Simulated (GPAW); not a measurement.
# CaF2 (Fluorite) in GPAW: the effect of target pressure

The system is CaF2 (Fluorite).

```
CELL_PARAMETERS angstrom
0.00000 2.73100 2.73100
2.73100 0.00000 2.73100
2.73100 2.73100 0.00000
ATOMIC_POSITIONS crystal
Ca 0.00000 0.00000 0.00000
F 0.75000 0.75000 0.75000
F 0.25000 0.25000 0.25000
```

Alike in all runs:

- Program: GPAW 26.7.0
- Task: relaxation of cell and atoms
- Functional: PBEsol
- Potentials or basis: PAW data sets generated in the run's folder for this functional
- Cutoff: 800 eV
- Basis: pw
- k mesh: 8 × 8 × 8
- Occupations: fermi-dirac, width 0.05 eV
- Spin: no spin polarisation

Each run relaxes the cell or the atoms first.

| target pressure | target pressure | relaxed volume (Å³/atom) | gap on the mesh (eV) |
| --- | --- | --- | --- |
| 0 GPa | - | 13.09 | 7.31 |
| 2 GPa | 2 GPa | ? | ? |
| 5 GPa | 5 GPa | 12.49 | 7.59 |
| 10 GPa | 10 GPa | 12.02 | 7.83 |
| 20 GPa | 20 GPa | 11.24 | 8.25 |
| 30 GPa | 30 GPa | 10.68 | 8.59 |

Question: What does the run with target pressure 2 GPa give?

Answer: Relaxed volume 12.84 Å³/atom; gap on the mesh 7.42 eV.

Worked out: In Murnaghan's law V^(-B') rises as a straight line in P. The other rows fit best with B' = 3.7, V0 = 13.09 Å³/atom and B0 = 99 GPa, which gives 12.84 Å³/atom at 2 GPa, against the run's 12.84. A parabola through the other rows of the gap on the mesh, of slope 0.0543 eV per GPa there, gives 7.42 eV, against the run's 7.42.

Caveats: the real-space grid changes only in steps as the cell moves; the volume moved by over 15 % at a fixed basis, so the end points are rough (some runs).

A k mesh can miss the band edges.

Cost: 6 timed runs behind this (PBEsol cell relaxation; inputs of 3 atoms) took 75 s to 1.9 min of wall time each (median 94 s), on one thread of Arm Neoverse V1. The hosts were shared, so the times are rough.
